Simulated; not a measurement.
## Charge transition levels of the Zn on the Ga site in GaN, term by term

These are results of DFT PBE, scalar-relativistic, plane waves, PAW, not measurements. Settings: 420 eV cutoff, 3×3×3 k-mesh, Gaussian smearing of 0.01 eV, collinear spin in charge 0 alone.

Host crystal, relaxed:

```
Ga N
1.0
     3.21837    0.00000    0.00000
    -1.60919    2.78719    0.00000
     0.00000    0.00000    5.24317
Ga N
2 2
Direct
  0.66667 0.33333 0.49913
  0.33333 0.66667 0.99913
  0.66667 0.33333 0.87587
  0.33333 0.66667 0.37587
```

The Zn on the Ga site was set at (0.667, 0.333, 0.499) of the host cell, in a supercell of 36 sites (423 Å³), relaxed at fixed cell in each charge q, from a start with the atoms near it displaced at random. The host's Kohn–Sham gap is 1.71 eV and its static dielectric constant 10.9 (mean). For each charge: the supercell's free energy over the neutral one with q electrons exchanged at the valence band top, F(q) − F(0) + qE_v; the image-charge term; and the term that aligns the potential far from the defect with the host's.

```
 q F(q) − F(0) + qE_v (eV) image charge (eV) alignment (eV)
 0                    0.000              0.000           0.000
-1                   -0.043              0.251           0.047
```

Problem. Add the terms and find the levels between neighbouring charges, ε(q/q′) = [A(q′) − A(q)]/(q − q′), with and without the two corrections.

Solution. A(q): 0.000 eV for 0, 0.255 eV for -1.
```json
{"level": "(0/-1)", "corrected (eV over E_v)": "0.25", "uncorrected (eV)": "-0.04"}
```

As a check, a point charge in a simple cubic cell of this volume has q²αe²/(2εL) = 0.250 q² eV (e² = 14.40 eV Å, α = 2.837, L = 7.51 Å); the shape of the real cell and the anisotropy of ε can change it somewhat. The term grows as q², so it pushes donor levels down and acceptor levels up.

Problem. Which of these charges is lowest with the Fermi level at the valence band top, at mid-gap and at the conduction band bottom?

Solution. The line A(q) + qE_F that lies lowest gives the charge: 0 at E_F = 0.00 eV, -1 at E_F = 0.86 eV, -1 at E_F = 1.71 eV. In charge 0 the cell has partly filled levels, from a carrier spread over the host's bands, a defect level that the small cell broadens into a band, or a degenerate defect level, so the levels beside it are doubtful. Charges beyond those computed could lie lower near the band edges.

Problem. The neutral defect forms at 2.34 eV with atoms taken from and returned to the elements. What are the formation energies at those three Fermi levels, and what share of sites would hold the defect at 1200 K with E_F at mid-gap, if the host still stood at that temperature?

Solution. E_f = E_f(0) + A(q) + qE_F = 2.34, 1.74, 0.89 eV. In the dilute limit the share is exp(−E_f/k_BT) = exp(−1.743/0.1034) = 4.8×10⁻⁸, leaving out degeneracy and vibrational entropy. Both elements stand at their elemental potentials, a limit that the host or competing compounds often put out of reach. The small cell and the narrow Kohn–Sham gap leave errors of tenths of an eV or more, which change the share by orders of magnitude.

Cost: 3 runs of about 66 core-minutes in all, on AMD EPYC (Zen 3) (shared hosts).